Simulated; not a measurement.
## ZnAu: from pressures at one cell to lattice constants

```cif
data_structure
_symmetry_space_group_name_H-M 'Pm-3m'
_symmetry_Int_Tables_number 221
_cell_length_a 3.1470
_cell_length_b 3.1470
_cell_length_c 3.1470
_cell_angle_alpha 90.000
_cell_angle_beta 90.000
_cell_angle_gamma 90.000
_cell_volume 31.17
loop_
_atom_site_label
_atom_site_type_symbol
_atom_site_symmetry_multiplicity
_atom_site_Wyckoff_symbol
_atom_site_fract_x
_atom_site_fract_y
_atom_site_fract_z
_atom_site_occupancy
Zn1 Zn 1 b 0.50000 0.50000 0.50000 1
Au1 Au 1 a 0.00000 0.00000 0.00000 1
```

The runs use the primitive cell with vectors (3.147, 0.000, 0.000), (0.000, 3.147, 0.000), (0.000, 0.000, 3.147) Å, to which the k mesh refers.

The cell is COD entry 1510322, as deposited and not checked against the literature; nothing was relaxed.

No spin–orbit coupling, which matters for the heavy atoms here.

All-electron LAPW, scalar-relativistic.

Numerical set-up: a Γ-centred 13×13×13 k mesh, Fermi–Dirac smearing of 0.05 eV, basis error target 0.5 meV/atom, no spin polarisation.

With PBE, a Birch–Murnaghan fit over five volumes gives V0 = 16.18 Å³/atom, B0 = 116.9 GPa and B0′ = 5.45. At the listed cell (15.58 Å³/atom) the functionals give these pressures:

```json
{"functional": "PBE", "P (GPa)": "4.87"}
{"functional": "LDA", "P (GPa)": "-6.84"}
{"functional": "PBEsol", "P (GPa)": "-2.39"}
{"functional": "r²SCAN", "P (GPa)": "0.23"}
```

Task: Taking the stiffness at this cell, B = B0 + B0′P = 143.4 GPa, to hold for all functionals, estimate each one's zero-pressure volume for this shape.

Result: Murnaghan's form from the cell, V0 = V (1 − B0′P/B)^(−1/B0′), gives LDA 14.94, PBEsol 15.34, r²SCAN 15.61 Å³/atom, against 16.18 for PBE; in length, LDA -2.6 %, PBEsol -1.8 %, r²SCAN -1.2 % from PBE. Each functional's own stiffness differs, by 20 to 30 % at times, and the shifts of volume are uncertain by as much.

Task: A second r²SCAN run at V/V(cell) = 0.96 gives 6.43 GPa. Use both r²SCAN points to improve its estimate.

Result: The mean modulus over that step is −ΔP/Δln V = 152 GPa. A Murnaghan curve with the same B0′ through both points has B0 = 134 GPa and V0 = 15.61 Å³/atom, which confirms the first estimate of 15.61.

Time and hardware: 9 timed runs behind this (inputs of 2 atoms) took 35 to 55 s of wall time each (median 45 s), on one thread of Arm Neoverse V1 (where recorded). Launch command of the longest: `dft run input.yaml --threads 1 --pin off --max-ram 2048MiB --backend cpu --events-out ev --progress --plain --runs-dir out`. Some hosts were shared, and the program was a development build.
